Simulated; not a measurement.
## HgTe, space group P3_221: an equation of state with a fit, step by step

With the program, Python API.

Run as a notebook:

In [1]:
```python
import dft as az
from ase.eos import EquationOfState
from ase.units import GPa
import numpy as np
```

In [2]:
```python
vectors0 = np.array([
    [4.662926, 0.0, 0.0],
    [-2.331463, 4.038212, 0.0],
    [0.0, 0.0, 10.408003],
])
sites = [
    ("Hg", (0.688319, 0.688319, 0.0)),
    ("Hg", (0.311681, 0.0, 2 / 3)),
    ("Hg", (0.0, 0.311681, 1 / 3)),
    ("Te", (0.513717, 0.513717, 0.5)),
    ("Te", (0.486283, 0.0, 1 / 6)),
    ("Te", (0.0, 0.486283, 5 / 6)),
]
```

In [3]:
```python
def build(cell):
    crystal = az.Crystal(lattice=az.Lattice.of(cell))
    for symbol, position in sites:
        crystal = crystal.atom(symbol, position)
    return crystal
```

In [4]:
```python
# scale the volume, keep shape and fractions
volumes, energies = [], []
for scale in np.linspace(0.88, 1.12, 7):
    cell = vectors0 * scale ** (1 / 3)
    job = (
        build(cell).calculation()
        .occupations(az.OccupationsMethod.FIXED)
        .functional("LDA")
        .basis(500)
        .kpoints(6, 6, 2)
    )
    summary = job.run().report
    volumes.append(abs(np.linalg.det(cell)) / len(sites))
    energies.append(summary["free_energy_ev"] / len(sites))
    print(f"V = {volumes[-1]:8.4f} A^3/atom  F = {energies[-1]:.5f} eV/atom")

eos = EquationOfState(volumes, energies, eos="vinet")
v0, e0, bulk = eos.fit()
print(f"V0 = {v0:.4f} A^3/atom, E0 = {e0:.5f} eV/atom, B = {bulk / GPa:.1f} GPa")
eos.plot("eos.png")
```
```text
V =  28.7440 A^3/atom  F = -10174.87221 eV/atom
V =  30.0505 A^3/atom  F = -10174.88755 eV/atom
V =  31.3570 A^3/atom  F = -10174.88317 eV/atom
V =  32.6636 A^3/atom  F = -10174.86368 eV/atom
V =  33.9701 A^3/atom  F = -10174.83263 eV/atom
V =  35.2767 A^3/atom  F = -10174.79281 eV/atom
V =  36.5832 A^3/atom  F = -10174.74642 eV/atom
V0 = 30.3696 A^3/atom, E0 = -10174.88809 eV/atom, B = 52.3 GPa
```
Out [4]:
```text
<Axes: title={'center': 'vinet: E: -10174.888 eV, V: 30.370 Å$^3$, B: 52.332 GPa'}, xlabel='volume [Å$^3$]', ylabel='energy [eV]'>
```

A third-order Birch-Murnaghan fit through the 7 points has its minimum at 30.37 Å³ an atom, 7.0 % below the typed cell, with a bulk modulus of 52 GPa and dB/dP = 5.2. From that minimum the energy rises by 15.9 meV an atom on the compressed side and 141.7 meV on the expanded side. The window is off centre, so dB/dP is rough.

What to keep in mind:
- Absolute energies stand on the zero of these potentials, so only differences at equal settings mean something.
- Shape and fractional positions are held along the curve, so the bulk modulus is an upper value where they are free to relax.
- For a gap this small the mesh is coarse, and bands can meet between its points.
- Spin-orbit coupling, which matters for elements this heavy, is left out.
- This cell is a computed structure, which may not be the phase found in nature.
- Run time: 90 s on 1 thread of Intel(R) Xeon(R) Processor @ 2.30GHz (shared host), peak memory 0.68 GiB.
